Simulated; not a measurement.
## RbPH2O4: field gradients at two levels of theory

Cell: a computed structure from the Materials Project (it need not be an observed phase), atoms as given.

Space group P2_1/c (No. 14); a = 8.3610, b = 6.5338, c = 9.4238 Å, β = 112.56°.

```
site  Wyckoff  site symmetry       x       y       z
  Rb       4e              1  0.7428  0.2370  0.2209
  H5       4e              1  0.9386  0.9226  0.0376
  H9       4e              1  0.6157  0.7836  0.1603
   P       4e              1  0.2680  0.2911  0.0137
 O17       4e              1  0.5808  0.7526  0.0453
 O21       4e              1  0.8765  0.9182  0.5955
 O25       4e              1  0.6411  0.6423  0.8204
 O29       4e              1  0.8140  0.5580  0.4856
```

One atom of each set is listed.

First run. Level of theory: DFT, PBE, plane waves and PAW, scalar-relativistic, 420 eV cutoff, Γ-centred 3×4×3 k-points, Fermi–Dirac smearing 0.02 eV.

```tsv
site	V_zz (10²¹ V/m²)	η
Rb	3.39	0.92
H5	4.13	0.11
H9	2.10	0.10
P	-6.02	0.85
O17	11.28	0.70
O21	7.82	0.19
O25	9.11	0.15
O29	13.16	0.96
```

Second run. The same atoms and settings, except that the functional is r2SCAN and the cutoff is 500 eV.

Task: What does the second run give?

Result: 

```tsv
site	V_zz	η	change of V_zz
Rb	3.44	0.92	+0.05
H5	4.04	0.12	-0.09
H9	1.99	0.11	-0.11
P	-6.32	0.85	-0.30
O17	11.46	0.70	+0.18
O21	7.99	0.16	+0.17
O25	9.24	0.16	+0.13
O29	13.48	0.97	+0.32
```

The largest change of V_zz is on O29, from 13.16 to 13.48. In per cent, |V_zz| changes by +1 on Rb, -5 to -2 on H, +5 on P, +1 to +2 on O (all sites that start above 0.5).

Without spin–orbit coupling (the program notes it for Rb) the gradients can shift by some per cent, and by up to a factor of two, as the program warns.
For the second run: The largest force is 0.7 eV/Å, so the atoms aren't at the calculated equilibrium and relaxing them would move these values.

Timing: of two timed runs behind this (inputs of 32 atoms), the shorter needed 2 min of wall time and the longer 3.4 min, on one thread of Arm Neoverse V1. Launch command: `dft run input.yaml --threads 1 --pin off --max-ram 2560MiB --backend cpu --events-out ev --progress --plain --runs-dir out`. The hosts were shared, so the times are rough. The program was a development build.
